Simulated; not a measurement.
A 5-atom cell of BaScO2F (P4/mmm) from a materials database was relaxed with 4 functionals, cell and atoms free, the symmetry of the start kept (meshes: PBE 6×6×6, r2SCAN 6×6×6, PBEsol 6×6×6, LDA 6×6×6). No spin polarisation and no zero-point or thermal motion.

The PBE result:
```cif
data_structure
_symmetry_space_group_name_H-M 'P 1'
_symmetry_Int_Tables_number 1
_cell_length_a 4.1924
_cell_length_b 4.1924
_cell_length_c 4.1956
_cell_angle_alpha 90.000
_cell_angle_beta 90.000
_cell_angle_gamma 90.000
_cell_volume 73.74
loop_
_atom_site_label
_atom_site_type_symbol
_atom_site_fract_x
_atom_site_fract_y
_atom_site_fract_z
_atom_site_occupancy
Ba1 Ba 0.50000 0.50000 0.50000 1
Sc1 Sc 0.00000 0.00000 0.00000 1
O1 O 0.50000 0.00000 0.00000 1
O2 O 0.00000 0.50000 0.00000 1
F1 F 0.00000 0.00000 0.50000 1
```

Space group P4/mmm (No. 123), tetragonal; conventional cell a = 4.192 Å, c = 4.196 Å, 14.75 Å³ an atom. Ba has 4 F at 2.96 Å and 8 O at 2.97 Å; Sc has 4 O at 2.10 Å and 2 F at 2.10 Å; O has 2 Sc at 2.10 Å and 4 Ba at 2.97 Å; F has 2 Sc at 2.10 Å and 4 Ba at 2.96 Å.

Task: Order the functionals by the relaxed volume, smallest first.
A. LDA
B. PBEsol
C. r2SCAN
D. PBE

Result: A (13.70 Å³/atom), B (14.15 Å³/atom), C (14.43 Å³/atom), D (14.75 Å³/atom).

Task: What lattice does LDA give?

Result: a = 4.098 Å, c = 4.077 Å; the volume differs by -7.1 % from PBE's. Ba is surrounded by 8 O at 2.89 Å and 4 F at 2.90 Å; Sc is surrounded by 2 F at 2.04 Å and 4 O at 2.05 Å; O is surrounded by 2 Sc at 2.05 Å and 4 Ba at 2.89 Å (further sites aren't listed).

Task: What lattice does r2SCAN give?

Result: a = 4.164 Å, c = 4.161 Å; the volume differs by -2.2 % from PBE's. Ba has 8 O at 2.94 Å and 4 F at 2.94 Å; Sc has 2 F at 2.08 Å and 4 O at 2.08 Å; O has 2 Sc at 2.08 Å and 4 Ba at 2.94 Å (further sites aren't listed).

Task: Held at the r2SCAN cell, what mean stress do LDA and PBE find, and does its sign point to their own minimum?

Result: Yes. LDA -6.51 GPa, and its relaxed volume is -5.1 % from r2SCAN's; PBE +2.65 GPa, and its relaxed volume is +2.2 % from r2SCAN's. Compression counts positive, so a positive stress asks for a larger cell.

Wall time of the runs with 5 atoms in the input: LDA single point, 1.8 s; PBE band structure, 2.4 s; PBE relaxation, 7.5 s; LDA relaxation, 9.8 s; PBEsol relaxation, 10 s; r2SCAN relaxation, 13 s. They ran on 4 threads of Arm Neoverse V1. Launch command: `dft run input.yaml --threads 4 --pin off --max-ram 5529MiB --backend cpu --events-out ev --progress --plain --runs-dir out`. Each time covers all that its run computed. The hosts were shared, so the times are rough. The program was a development build.
